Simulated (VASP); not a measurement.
## Eu2O3: single point with PBE

Eu2O3:

```
Eu O
1.0
     3.78830    0.00000    0.00000
    -1.89415    3.28076    0.00000
     0.00000    0.00000    5.82084
Eu O
2 3
Direct
  0.33333 0.66667 0.24244
  0.66667 0.33333 0.75756
  0.33333 0.66667 0.65110
  0.66667 0.33333 0.34890
  0.00000 0.00000 0.00000
```

Measurements of this composition are mostly on another form, of space group No. 206.

```yaml
Program: VASP 6.6.1
Task: single point
Functional: PBE
Potentials_or_basis: VASP PAW PBE potentials, release 64 (Eu, O)
Cutoff: 520 eV
k_mesh: 8 × 8 × 5
Occupations: gaussian, width 0.015 eV
Spin: collinear spin, ferromagnetic start
Starting_moments: "[7.0, 7.0, 0.0, 0.0, 0.0] μB"
```

```json
{
 "Pressure": "1.7 GPa",
 "Largest force": "0.085 eV/Å",
 "Band gap on the k mesh": "none (metal or under the smearing width)",
 "Net moment": "12.00 μB per cell",
 "Site moments": "Eu +6.05; O -0.14, -0.19 μB",
 "Valence electrons inside the program's atomic spheres": "Eu 14.62; O 5.03, 4.93"
}
```

Forces in eV/Å, atoms in the order of the input:
```
Eu   0.000  0.000  0.085
Eu   0.000  0.000 -0.085
O    0.000  0.000 -0.016
O    0.000  0.000  0.016
O    0.000  0.000  0.000
```

Stress tensor (GPa, compression positive):
```
1.32 0.00 0.00
0.00 1.32 0.00
0.00 0.00 2.39
```

Levels at points of the mesh, in eV from the Fermi level:
Spin up:
| k point | band 30 | band 31 | band 32 | band 33 | band 34 | band 35 |
| --- | --- | --- | --- | --- | --- | --- |
| (0.00, 0.00, 0.00) | -0.19 | 0.01 | 0.22 | 0.22 | 0.31 | 3.89 |
| (0.50, 0.00, 0.00) | -0.25 | -0.16 | -0.02 | 0.10 | 0.34 | 3.89 |
Spin down:
```csv
k point,band 18,band 19,band 20,band 21,band 22,band 23
"(0.00, 0.00, 0.00)",-1.49,-1.49,-1.14,3.55,3.93,3.93
"(0.50, 0.00, 0.00)",-1.73,-1.64,-1.41,3.41,3.82,3.95
```

It took 11 min on 1 thread of Intel(R) Xeon(R) Platinum 8559C (Emerald Rapids), with other jobs on the host, peak memory 0.34 GiB.

Caveat: spin-orbit coupling is left out, which moves the levels of the heavy elements; without U or exact exchange the f levels are misplaced, which can close gaps and shift moments and volumes. The state reached can hang on the start; a lower one may exist.
